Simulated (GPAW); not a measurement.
**NbIr in GPAW: the effect of strain biaxial xy**

NbIr:

```xyz
2
Lattice="2.6793 0.0000 0.0000 0.0000 2.6793 0.0000 0.0000 0.0000 3.8610" Properties=species:S:1:pos:R:3 pbc="T T T"
Ir    0.0000    0.0000    0.0000
Nb    1.3397    1.3397    1.9305
```

Alike in all runs:

| Property | Result |
| --- | --- |
| Program | GPAW 26.7.0 |
| Task | band structure |
| Functional | PBE |
| Potentials or basis | GPAW PAW data sets (gpaw-data 1.2.1) |
| Cutoff | 600 eV |
| Basis | pw |
| k mesh | 7 × 7 × 5 |
| Occupations | fermi-dirac, width 0.05 eV |
| Spin | no spin polarisation |
| Maxiter | 150 |
| Band path | GXMGZRAZ,XR,MA |
| Band points | 80 |

Task: One run gave: pressure 32.0 GPa. Which strain biaxial xy did it use?
A. 0.02
B. -0.04
C. 0.01
D. 0.04
E. -0.06

Result: B.

```csv
strain biaxial xy,pressure (GPa)
-0.06,49.8
-0.04,32.0
-0.02,17.5
-0.01,11.3
0,5.5
0.01,0.2
0.02,-4.6
0.04,-12.8
0.06,-19.5
```

Caveats: the density grid can change from cell to cell, which puts small steps into energies and stress.

Timing: 8 timed runs behind this (PBE band structure; inputs of 2 atoms) took 37 to 59 s of wall time each (median 53 s), on one thread of Arm Neoverse V1. The hosts were shared with other jobs, which can slow a run.
